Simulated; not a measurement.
Te2Mo:

```
Te Mo
1.0
     3.51820    0.00000    0.00000
    -1.75910    3.04685    0.00000
     0.00000    0.00000   13.97360
Te Mo
4 2
Direct
  0.66667 0.33333 0.37900
  0.33333 0.66667 0.87900
  0.66667 0.33333 0.12100
  0.33333 0.66667 0.62100
  0.66667 0.33333 0.75000
  0.33333 0.66667 0.25000
```

Base run:

| Quantity | Value |
| --- | --- |
| Program | unnamed code |
| Functional | PBE |
| Potentials or basis | all-electron LAPW, scalar-relativistic |
| Cutoff | 242 eV |
| Density cutoff | 966 eV |
| Basis error allowed | 0.002 eV/atom |
| k mesh | 9 × 9 × 2 |
| Occupations | fermi-dirac, width 0.05 eV |
| Spin | no spin polarisation |

Its results: band gap on the k mesh 0.78 eV, indirect (least direct gap 1.04 eV); pressure 2.9 GPa; largest force 0.174 eV/Å.

Task: After a change of settings the same cell gave: band gap on the k mesh 0.76 eV, indirect (least direct gap 1.04 eV); pressure -1.1 GPa; largest force 0.090 eV/Å. Which change was it?
A. functional from PBE to r2SCAN
B. basis error allowed from 0.002 eV/atom to 0.001 eV/atom
C. functional from PBE to LDA
D. functional from PBE to PBEsol

Result: D.

PBEsol binds more tightly than PBE, so the same cell stands under less pressure.

Caveats: spin-orbit coupling is left out, which moves the levels of the heavy elements; this functional lacks dispersion, which binds the layers, so the pressure and a relaxed spacing across them are unreliable.

Not every run made on this cell is shown here.

Wall times with 6 atoms in the input: PBEsol single point, 26 s; PBE single point, 27 s; PBE band structure, 51 s; LDA band structure, 56 s; PBEsol band structure, 58 s; r2SCAN band structure, 68 s. They ran on 4 threads of various AMD EPYC, Arm Neoverse and Intel Xeon processors. The times give a sense of scale, and aren't a controlled comparison. The hosts were shared with other jobs. The program was a development build.
